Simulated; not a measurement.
## NbSeS, space group P-3m1: a charge-density difference against the sublattices, step by step

Program: an electronic-structure code, Python API.

Notebook, run cell by cell (the value of a cell's last expression is shown):

**Cell 1**
```python
import dft as az
import numpy as np
```

**Cell 2**
```python
vectors0 = np.array([
    [3.436157, 0.0, 0.0],
    [-1.718079, 2.975799, 0.0],
    [0.0, 0.0, 12.948622],
])
sites = [
    ('Nb', (0.0, 0.0, 0.261907)),
    ('Nb', (0.0, 0.0, 0.738093)),
    ('Se', (1 / 3, 2 / 3, 0.870922)),
    ('Se', (2 / 3, 1 / 3, 0.129078)),
    ('S', (2 / 3, 1 / 3, 0.378432)),
    ('S', (1 / 3, 2 / 3, 0.621568)),
]


def build(cell):
    crystal = az.Crystal(lattice=az.Lattice.of(cell))
    for symbol, position in sites:
        crystal = crystal.atom(symbol, position)
    return crystal
```

**Cell 3**
```python
# one cutoff and one grid for all runs, so that the fields can be subtracted
def solve(crystal):
    return (
        crystal.calculation()
        .functional(az.Functional.PBESOL)
        .occupations(az.OccupationsMethod.FERMI_DIRAC)
        .basis(460, grid_basis='typed')
        .kpoints(8, 8, 2)
        .density()
        .run(threads=1)
    )
```

**Cell 4**
```python
whole = solve(build(vectors0))
difference = whole.density().channels[0].density_e_per_ang3.copy()
binding = whole.report['free_energy_ev']
for element in ['Nb', 'Se', 'S']:
    part = az.Crystal(lattice=az.Lattice.of(vectors0))
    for symbol, position in sites:
        if symbol == element:
            part = part.atom(symbol, position)
    alone = solve(part)
    difference -= alone.density().channels[0].density_e_per_ang3
    binding -= alone.report['free_energy_ev']
    print(f'{element} sublattice: {alone.report["n_electrons"]:g} electrons, {alone.report["n_iterations"]} iterations')
```
Output:
```text
Nb sublattice: 26 electrons, 8 iterations
Se sublattice: 32 electrons, 6 iterations
S sublattice: 12 electrons, 7 iterations
```

**Cell 5**
```python
voxel = abs(np.linalg.det(vectors0)) / difference.size
print(f'energy of the crystal less its unpolarised sublattices: {binding / len(sites):.4f} eV/atom')
print(f'net charge of the difference {difference.sum() * voxel:.5f} e, charge rearranged {0.5 * np.abs(difference).sum() * voxel:.3f} e')
print(f'extremes {difference.min():.4f} and {difference.max():.4f} e/A^3')
for (symbol, position) in sites:
    index = tuple(int(round(p * n)) % n for p, n in zip(position, difference.shape))
    print(f'  change of the pseudo-density at the grid point nearest {symbol}: {difference[index]:+.4f} e/A^3')
```
Output:
```text
energy of the crystal less its unpolarised sublattices: -3.9162 eV/atom
net charge of the difference -0.00000 e, charge rearranged 1.558 e
extremes -0.1776 and 0.1419 e/A^3
  change of the pseudo-density at the grid point nearest Nb: -0.0783 e/A^3
  change of the pseudo-density at the grid point nearest Nb: -0.0783 e/A^3
  change of the pseudo-density at the grid point nearest Se: -0.0812 e/A^3
  change of the pseudo-density at the grid point nearest Se: -0.0812 e/A^3
  change of the pseudo-density at the grid point nearest S: -0.0738 e/A^3
  change of the pseudo-density at the grid point nearest S: -0.0738 e/A^3
```

Reading the output:
- Spin is left out of this run.
- The mesh is modest for a metal, so energies can be off by several to tens of meV an atom and pressures by half a GPa or more; differences at equal mesh fare better.
- Densities and potentials on the grid are those of the valence electrons, and inside the cores they hang on the potentials used.
- The structure comes from a database of computed cells and needn't be a stable or known phase.
- Charge moved counts every rearrangement, bonding and polarisation too, and is no transfer between atoms; the bare sublattices are artificial references. Values near the nuclei depend on the potentials.
- Timing: 15 s on 1 thread of Arm Neoverse V1, with other jobs on the host, peak memory 0.47 GiB.
